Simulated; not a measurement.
Crystal: InCo3N.

```
CELL_PARAMETERS angstrom
3.82710 0.00000 0.00000
0.00000 3.82710 0.00000
0.00000 0.00000 3.82710
ATOMIC_POSITIONS crystal
In 0.00000 0.00000 0.00000
Co 0.00000 0.50000 0.50000
Co 0.50000 0.00000 0.50000
Co 0.50000 0.50000 0.00000
N 0.50000 0.50000 0.50000
```

The cell comes from a database or a generator and needn't be the stable form of this composition.

Base run:

- Program: an electronic-structure code
- Functional: RPBE
- Potentials or basis: built-in PAW
- Cutoff: 420 eV (not typed: the program's choice for these potentials)
- k mesh: 5 × 5 × 5
- Occupations: fermi-dirac, width 0.05 eV
- Spin: collinear spin, ferromagnetic start
- Starting moments: [0.0, 2.0, 2.0, 2.0, 0.0] μB

Its results: band gap on the k mesh none (metal or under the smearing width); pressure 8.8 GPa; net moment 2.91 μB per cell; site moments In -0.03; Co +0.93; N +0.11 μB.

The run is repeated on the same cell with these changes: functional from RPBE to PBEsol. What comes out?

Band gap on the k mesh none (metal or under the smearing width); pressure -6.1 GPa; net moment 2.62 μB per cell; site moments In -0.03; Co +0.83; N +0.09 μB.

PBEsol binds more tightly than RPBE, so the same cell stands under less pressure.

Caveats: the PAW data sets come from PBE, with cores solved anew for the run's functional, which leaves a small shift of forces and pressure; spin-orbit coupling is left out, which moves the levels of the heavy elements (some runs).

Wall-clock times with 5 atoms in the input: PBEsol single point, 6.2 s; RPBE band structure, 11 s. They ran on 2 threads of Arm Neoverse V1. Launch command: `dft run input.yaml --threads 2 --pin off --max-ram 5632MiB --backend cpu --events-out ev --progress --plain --runs-dir out`. Each time covers all that its run computed. The hosts were shared, and the program was a development build.
